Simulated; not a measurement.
## Sc₃Al: symmetry broken, then relaxed

Computed with an electronic-structure code, DFT PBEsol, scalar-relativistic, plane waves, PAW. Cutoff 420 eV, Γ-centred 6×6×8 k-points, Gaussian smearing of 0.15 eV. No spin polarisation. Energies are free energies at this smearing, counted from the undisturbed cell; pressure is positive in compression.

The undisturbed cell (relaxed at this level; it needn't be the usual structure):

```yaml
crystal:
  lattice:
    - [6.23672, 0.00000, 0.00000]
    - [-3.11836, 5.40116, 0.00000]
    - [0.00000, 0.00000, 4.97800]
  atoms:
    - { symbol: Sc, position: [0.82812, 0.17188, 0.75000] }
    - { symbol: Sc, position: [0.34376, 0.17188, 0.75000] }
    - { symbol: Sc, position: [0.82812, 0.65624, 0.75000] }
    - { symbol: Sc, position: [0.17188, 0.82812, 0.25000] }
    - { symbol: Sc, position: [0.65624, 0.82812, 0.25000] }
    - { symbol: Sc, position: [0.17188, 0.34376, 0.25000] }
    - { symbol: Al, position: [0.66667, 0.33333, 0.25000] }
    - { symbol: Al, position: [0.33333, 0.66667, 0.75000] }
```

The atoms are displaced (Å, in the unstrained cell):

| atom | ux | uy | uz |
| --- | --- | --- | --- |
| Sc1 | 0.001 | 0.010 | -0.002 |
| Sc2 | 0.001 | 0.010 | -0.002 |
| Sc3 | 0.001 | 0.010 | -0.002 |
| Sc4 | 0.001 | 0.010 | -0.002 |
| Sc5 | 0.001 | 0.010 | -0.002 |
| Sc6 | 0.001 | 0.010 | -0.002 |
| Al7 | -0.002 | -0.029 | 0.006 |
| Al8 | -0.002 | -0.029 | 0.006 |

The atoms are then relaxed in that fixed cell.

Problem. Does the relaxation return to the undisturbed structure?

Solution. Yes (up to a choice of domain or origin): same space group and volume, and an energy 0.0 meV/atom from it. The disturbance itself cost 0.9 meV/atom. The final space group reads P6_3/mmc (tolerance 0.05 Å) and the volume changes by 0.00 %.

Final structure:

```
Sc Al
1.0
     6.23672    0.00000    0.00000
    -3.11836    5.40116    0.00000
     0.00000    0.00000    4.97800
Sc Al
6 2
Direct
  0.82827 0.17176 0.75000
  0.34349 0.17176 0.75000
  0.82822 0.65644 0.75000
  0.17179 0.82826 0.25000
  0.65646 0.82826 0.25000
  0.17174 0.34348 0.25000
  0.66668 0.33336 0.25000
  0.33334 0.66668 0.75000
```

The relaxation, step by step (energy from the first step):

| step | ΔE (meV/atom) | largest force component (eV/Å) | pressure (GPa) |
| --- | --- | --- | --- |
| 1 | 0.0 | 0.179 | n/a |
| 2 | -0.6 | 0.093 | n/a |
| 3 | -0.9 | 0.002 | n/a |
| 4 | -0.9 | 0.002 | n/a |

Cost: 3 runs of about 9.1 core-minutes in all, on Arm Neoverse V1 (shared hosts).